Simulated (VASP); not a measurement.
# ZrS₂: optical spectrum of independent particles, by functional and spin-orbit coupling

ZrS₂, P-3m1 (no. 164), 3 atoms in the cell.

| Functional | Spin-orbit coupling | ε at zero frequency, electronic | Direct gap on the mesh (eV) |
|---|---|---|---|
| PBE | no | 10.17 | 1.64 |
| LDA | no | 10.99 | 1.53 |
| PBEsol | no | 10.61 | 1.59 |
| r2SCAN | no | 8.62 | 1.96 |
| TB-mBJ | no | 7.78 | 2.07 |
| TPSS | no | 9.66 | 1.74 |
| PBE | yes | 10.18 | 1.61 |
| TB-mBJ | yes | 7.78 | 2.05 |

Limits: The pull between electron and hole is left out; rows 1, 2, 3, 4, 6, 7: the onset follows the functional's gap, which semilocal functionals usually make too small; ε and the spectrum are means over the tensor's diagonal, which can differ by direction here.

## Input of the first row

INCAR:
```
SYSTEM = ZrS2
ALGO = Normal ; CSHIFT = 0.1
EDIFF = 1E-7 ; ENCUT = 300
GGA = PE ; ISMEAR = 0
KPAR = 4 ; LASPH = .TRUE.
LCHARG = .FALSE. ; LOPTICS = .TRUE.
LWAVE = .TRUE. ; NBANDS = 32
NEDOS = 2000 ; PREC = Accurate
SIGMA = 0.02
```

KPOINTS:
```
k-points
0
Gamma
  10 10 6
```

POSCAR:
```
ZrS2
1.0
    3.6913825498      0.0000000000      0.0000000000
   -1.8456912749      3.1968310632      0.0000000000
    0.0000000000      0.0000000000      6.0410770100
Zr S
1 2
Direct
    0.0000000000      0.0000000000      0.0000000000
    0.3333333333      0.6666666667      0.2379099700
    0.6666666667      0.3333333333      0.7620900300
```

Commands:
```
cat potpaw_PBE.64/Zr_sv/POTCAR potpaw_PBE.64/S/POTCAR > POTCAR
mpirun -np 4 vasp_std > vasp.out
```

Changes of row 7 against the first:
```
- NBANDS = 32
+ NBANDS = 64
+ LSORBIT = True
+ MAGMOM = 9*0
+ GGA_COMPAT = False
- mpirun -np 4 vasp_std > vasp.out
+ mpirun -np 4 vasp_ncl > vasp.out
```

VASP 6.6.1 took 29 s on 4 cores (Intel Xeon Platinum 8259CL @ 2.50GHz (Skylake/Cascade Lake)), a shared host.
